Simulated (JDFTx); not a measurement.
CsI:

```
CELL_PARAMETERS angstrom
4.56670 0.00000 0.00000
0.00000 4.56670 0.00000
0.00000 0.00000 4.56670
ATOMIC_POSITIONS crystal
Cs 0.00000 0.00000 0.00000
I 0.50000 0.50000 0.50000
```

- Program: JDFTx 1.7.0 (patched build)
- Task: single point
- Functional: PBE
- Potentials or basis: PseudoDojo-SR-PBE-0.5-standard with smoothed tails
- Cutoff: 952 eV
- Density cutoff: 7619 eV
- k mesh: 6 × 6 × 6
- Occupations: fermi-dirac, width 0.05 eV
- Spin: no spin polarisation

On this cell: pressure 0.7 GPa; largest force zero by symmetry; band gap on the k mesh 3.88 eV, indirect (least direct gap 3.97 eV).

The same run follows on a disturbed copy (atoms moved at random, drawn with an rms of 0.05 Å):

```
Cs I
1.0
     4.56670    0.00000    0.00000
     0.00000    4.56670    0.00000
     0.00000    0.00000    4.56670
Cs I
1 1
Direct
  0.00359 0.99980 0.00891
  0.50622 0.50069 0.49032
```

Question: What does the disturbed cell give?

Answer: The energy moves by +1.4 meV/atom; pressure 0.8 GPa; largest force 0.067 eV/Å; band gap on the k mesh 3.88 eV, indirect (least direct gap 3.97 eV).

Forces on the atoms (eV/Å):
```
Cs   0.009  0.003 -0.066
I   -0.009 -0.003  0.066
```

Caveats: spin-orbit coupling is left out, which moves the levels of the heavy elements; the empty levels aren't tightly converged (some runs).

A k mesh can miss the band edges.

Run times: of two timed runs behind this (PBE single point; inputs of 2 atoms), the shorter took 2.9 min of wall time and the longer 16 min, on one thread of Arm Neoverse V2. Launch command: `jdftx -c 1 -i CsI.in -o CsI.out`. The hosts were shared with other jobs, which can slow a run.
